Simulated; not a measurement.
Runs of the program on TaC. It takes space group Fm-3m (No. 225, cubic). The conventional cell has a = 4.446 Å, b = 4.446 Å, c = 4.446 Å, α = 90.00°, β = 90.00°, γ = 90.00°. Ta (site symmetry m-3m) has 6 C at 2.22 Å as nearest neighbours. C (site symmetry m-3m) is surrounded by 6 Ta at 2.22 Å.

| task | level | cell | k mesh | cutoff (eV) | smearing | basis error allowed | mesh quality | gap on the mesh (eV) | pressure (GPa) |
| --- | --- | --- | --- | --- | --- | --- | --- | --- | --- |
| single point | PBE | as given | 10 × 10 × 10 | 330 | gaussian 0.023 eV | 0.001 eV/atom | not flagged | none | (a) |
| band structure | LDA | as given | 10 × 10 × 10 | 330 | fermi-dirac 0.05 eV | 0.001 eV/atom | not flagged | - | -7.8 |
| elastic constants | LDA | as given | 7 × 7 × 7 | 354 | fermi-dirac 0.05 eV | 0.001 eV/atom | coarse | none | -7.7 |
| single point | PBE | as given | 6 × 6 × 6 | 278 | fermi-dirac 0.04 eV | 0.004 eV/atom | coarse | none | 6.4 |
| relaxation of cell and atoms | BLYP+D3(BJ) | relaxed | 10 × 10 × 10 | - | fermi-dirac 0.05 eV | 0.001 eV/atom | not flagged | - | 0.0 |

Alike in all rows: potentials or basis all-electron LAPW, scalar-relativistic; no spin polarisation.

Question: Fill in the values left out.

Answer: (a) 6.5.

Caveats: some runs use coarse meshes; the k mesh is thin for a metal, which can move the energy by tens of meV per atom (some runs); spin-orbit coupling is left out, which moves the levels of the heavy elements (some runs); a metal's response needs a denser mesh (some runs); the cell is more than 3 GPa from zero pressure, which shifts response properties (some runs); elastic constants of metals need much finer meshes, so these are rough (some runs).

A k mesh can miss the band edges, and the runs leave out spin-orbit coupling on Ta.

A gap of «none» marks a metal or a gap under the smearing width.

Wall times with 2 atoms in the input: PBE single point (2 runs), 3.6 to 11 s each; LDA band structure, 16 s; BLYP+D3(BJ) cell relaxation, 24 s; LDA elastic-constant run, 47 s. They ran on one thread of Arm Neoverse V1. Launch command: `dft run input.yaml --threads 1 --pin off --max-ram 3072MiB --backend cpu --events-out ev --progress --plain --runs-dir out`. Each time covers all that its run computed. The hosts were shared, so the times are rough. The program was a development build.
